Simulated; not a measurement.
# TiAl2: the cost of one run

Program: an electronic-structure code. Level of theory: DFT PBE, scalar-relativistic, plane waves, PAW. These are calculated values, not measurements.

16 further runs of the same task are left out: 16 set aside as unsound or not needed.

## (1) The structure to begin with

The structure is orthorhombic, space group Cmmm (No. 65). The conventional cell has a = 3.933 Å, b = 12.148 Å, c = 4.008 Å, α = 90.00°, β = 90.00°, γ = 90.00°. Around Ti (site symmetry m2m) lie 10 Al at 2.73 to 2.89 Å and 2 Ti at 3.01 Å. Al (site symmetry mmm) has 4 Ti at 2.73 Å and 8 Al at 2.81 to 2.90 Å as nearest neighbours. Around Al (site symmetry m2m) lie 6 Al at 2.72 to 2.90 Å and 6 Ti at 2.82 to 2.89 Å. Al (site symmetry mmm) has 4 Ti at 2.76 Å and 8 Al at 2.81 to 2.88 Å as nearest neighbours.

Coordinates:

```
Ti Al
1.0
     1.96651   -6.07397    0.00000
     1.96651    6.07397    0.00000
     0.00000    0.00000    4.00750
Ti Al
2 4
Direct
  0.65602 0.34398 0.00000
  0.34398 0.65602 0.00000
  0.00000 0.00000 0.00000
  0.82709 0.17291 0.50000
  0.17291 0.82709 0.50000
  0.50000 0.50000 0.50000
```

This cell was relaxed beforehand with the same method: volume 15.96 Å³/atom, gap on the mesh none (metal).

## (2) What is varied

The energy is mapped over volume and the cell's shape.

- volume per atom: 7 values from 14.04 to 17.87 Å³
- stretch along c over the lengths across it, relative to the relaxed cell: 7 values from 0.923 to 1.083

Nothing else is relaxed (fractional coordinates fixed). Energies count from the relaxed crystal. Points are written as (first, second).

## (3) Grid point (14.04 Å³, 0.923)

File input.yaml:

```yaml
crystal:
  lattice:
    - [1.9354757784, -5.9781171861, 0.0]
    - [1.9354757784, 5.9781171861, 0.0]
    - [0.0, 0.0, 3.6405510831]
  atoms:
    - { symbol: Ti, position: [0.6560238671, 0.3439761329, 0.0] }
    - { symbol: Ti, position: [0.3439761329, 0.6560238671, 0.0] }
    - { symbol: Al, position: [0.0, 0.0, 0.0] }
    - { symbol: Al, position: [0.8270925779, 0.1729074221, 0.5] }
    - { symbol: Al, position: [0.1729074221, 0.8270925779, 0.5] }
    - { symbol: Al, position: [0.5, 0.5, 0.5] }
basis:
  ecutwfc: 520.0
kpoints:
  mp_grid: { grid: [12, 12, 12] }
hamiltonian:
  xc: pbe
  pseudopotentials: { kind: paw, paw: { folder: soft_1 } }
scf:
  occupations: { method: gaussian, width: 0.15 }
output:
  forces: true
  stress: true
  eigenvalues: true
```

The run is started by

```sh
$ dft run input.yaml --threads 4 --pin off --max-ram 8192MiB --backend cpu --events-out ev --progress --plain --runs-dir out
```

What time and memory should one allow on 4 threads of Intel Xeon Platinum 8488C (Sapphire Rapids), shared host?

About 13 s, with a peak of 0.96 GiB.
